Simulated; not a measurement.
# Debugging a calculation of In2Se3

The input below was meant for crystalline In2Se3, with PBE, plane waves and PAW.

```yaml
crystal:
  lattice:
    - [3.9754087609, 0.0, 0.0]
    - [1.986098734, 3.4440312671, 0.0]
    - [0.0164400351, 0.028333768, 9.864078364]
  atoms:
    - { symbol: In, position: [0.33315194, 0.33416877, 0.8103707] }
    - { symbol: In, position: [0.66684806, 0.66583123, 0.1896293] }
    - { symbol: Se, position: [0.0, 0.0, 0.0] }
    - { symbol: Se, position: [0.3334388, 0.33118431, 0.32365472] }
    - { symbol: Se, position: [0.6665612, 0.66881569, 0.67634528] }
basis:
  ecutwfc: 420
kpoints:
  mp_grid: { grid: [10, 10, 4] }
hamiltonian:
  xc: pbe
  hubbard: { sites: [{ species: Fe, l: d, u_eff: 4.0 }] }
scf:
  occupations: { method: gaussian, width: 0.01 }
output:
  forces: true
  stress: true
  eigenvalues: true
```

Command:

```bash
dft run input.yaml --threads 1 --pin off --max-ram 2560MiB --backend cpu --events-out ev --progress --plain --runs-dir out
```

Output, shortened:

```text
Error: inconsistent input (hamiltonian.hubbard.sites[].species, crystal.atoms): hamiltonian.hubbard: Fe is not a species of this cell
```

Question: Which fault does the input hold?
A. A Hubbard U on a species that isn't in the cell
B. A cutoff far under the potentials' need
C. Lattice vectors converted from bohr twice
D. No spin polarisation on a magnet
E. No empty bands beside a smearing

Answer: A. The entry names no atom of the cell. The cure is the entry removed.

The change to the input:

```diff
 hamiltonian:
-  hubbard: { sites: [{ species: Fe, l: d, u_eff: 4.0 }] }
```

With the mended input the run converges and gives a largest force of 0.238 eV/Å, a gap on the mesh of 0.25 eV.

Time of the mended run: 2.7 min on 1 thread of AMD EPYC (Zen 3) (shared host), peak memory 0.98 GiB.